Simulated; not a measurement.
ZrS: pressure against volume scale

Results calculated with an electronic-structure code, not measured. Periodic Kohn-Sham DFT of a crystal at fixed atoms, scaled to volume_scale times the given cell; pressure positive in compression, energy less spherical unpolarised free atoms, largest_vzz the field gradient of largest size among the nuclei.

The cell before it is scaled or strained (space group Fm-3m, No. 225):
```
CELL_PARAMETERS angstrom
0.00000 2.62350 2.62350
2.62350 0.00000 2.62350
2.62350 2.62350 0.00000
ATOMIC_POSITIONS crystal
Zr 0.00000 0.00000 0.00000
S 0.50000 0.50000 0.50000
```

Settings of every row: method frozen-core PAW; functional PBE; relativity scalar; k mesh 11x11x11; filling fermi-dirac; smearing width 0.05 eV; wave cutoff 420 eV; paw set soft_2.

Atom start moment: 0 on all atoms.

Limits: the cell comes from a prototype or a list of computed structures and needn't be the stable phase.

```
row  volume scale  V (Å³/atom)  pressure (GPa)
  1          0.96       17.335           4.379
  2          0.98       17.696           1.369
  3             1       18.057          -1.325
  4          1.02       18.418               ?
  5          1.04       18.779          -5.891
```

Question: what pressure should row 4 give?

Worked fit of pressure. Take u = (V_r/V)^(2/3) − 1 with V_r = 17.877 Å³ an atom, which is twice the finite (Eulerian) strain; such expansions in the strain, on which the Birch-Murnaghan equation of state is built, carry the rest volume and the bulk modulus. The shown rows have u = 0.02074, 0.00681, -0.00666, -0.03228. Least squares give pressure = −0.0185 + 200.224 × u + 567.22 × u² GPa; a straight line predicts inner rows, each left out in turn, worse (root mean square 0.25 against 0.0047 GPa). The rows lie off it by 0.001, -0.002, 0.002, 0.000. The pressure vanishes at u = 0.0001, or V = 17.87 Å³ an atom, and there the bulk modulus at fixed shape and fractions is B = −V dP/dV = (2/3)(1 + u) dP/du = 134 GPa. The withheld row has u = -0.01968, so the fit gives −0.0185 + 200.224 × (-0.01968) + 567.22 × (-0.01968)² = -3.739 GPa.

The calculation gave -3.736 GPa. The fit lies 0.003 GPa (0.029 % of the column's range) below it; its largest miss of a shown row is 0.002 GPa.

Run times: 5 timed runs behind this (inputs of 2 atoms) needed 3.4 to 14 s of wall time each (median 3.7 s), on one thread (processor not recorded). The program was a development build.
